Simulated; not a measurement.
**CsAlF4: field gradients at two levels of theory**

Cell: a computed structure from the Materials Project (it need not be an observed phase).

Space group P-62m (No. 189); a = 9.4362, c = 3.7067 Å, γ = 120.00°.

```csv
site,Wyckoff,site symmetry,x,y,z
Cs,3g,m2m,0.0000,0.5698,0.5000
Al,3f,m2m,0.2179,0.0000,0.0000
F7,3g,m2m,0.2101,0.0000,0.5000
F9,6j,m..,0.4230,0.1581,0.0000
F10,3f,m2m,0.0000,0.8452,0.0000
```

One atom of each set is listed.

First run. Computed with an electronic-structure code: DFT, PBE, plane waves and PAW, scalar-relativistic, 420 eV cutoff, Γ-centred 3×3×7 k-points, Fermi–Dirac smearing 0.02 eV.

| site | V_zz (10²¹ V/m²) | η |
| --- | --- | --- |
| Cs | 4.44 | 0.97 |
| Al | 1.81 | 0.23 |
| F7 | 11.87 | 0.03 |
| F9 | 6.02 | 0.07 |
| F10 | 10.79 | 0.13 |

Second run. The same atoms and settings, except that the functional is r2SCAN and the cutoff is 500 eV.

Task: Given the first result, estimate the second.

Result: 

```tsv
site	V_zz	η	change of V_zz
Cs	-3.94	0.97	–
Al	1.77	0.23	-0.04
F7	11.71	0.03	-0.16
F9	6.02	0.04	0.00
F10	10.69	0.12	-0.10
```

The largest change of V_zz along a kept axis is on F7, from 11.87 to 11.71. The whole tensor moves most on Cs, by 0.56 along its most changed direction. In per cent, |V_zz| changes by -2 on Al, -1 to 0 on F (all sites that start above 0.5, bar those whose gradient vanishes or changes sign or whose main axis turns by over 40°). On Cs the largest principal value lies along another axis in the second run, so the two V_zz can't be compared directly.

Without spin–orbit coupling (the program notes it for Cs) the gradients can shift by some per cent, and by up to a factor of two, as the program warns.
For the first run: The largest force is 0.3 eV/Å, so the atoms aren't at the calculated equilibrium and relaxing them would move these values.
For the second run: With these PAW files V_zz is typically within 2 to 3 % of all-electron values, but misses above 10 % occur on Al.

Of two timed runs behind this (inputs of 18 atoms), the shorter took 41 s of wall time and the longer 89 s, on one thread of Arm Neoverse V2. Launch command: `dft run input.yaml --threads 1 --pin off --max-ram 2560MiB --backend cpu --events-out ev --progress --plain --runs-dir out`. The hosts were shared, and the program was a development build.
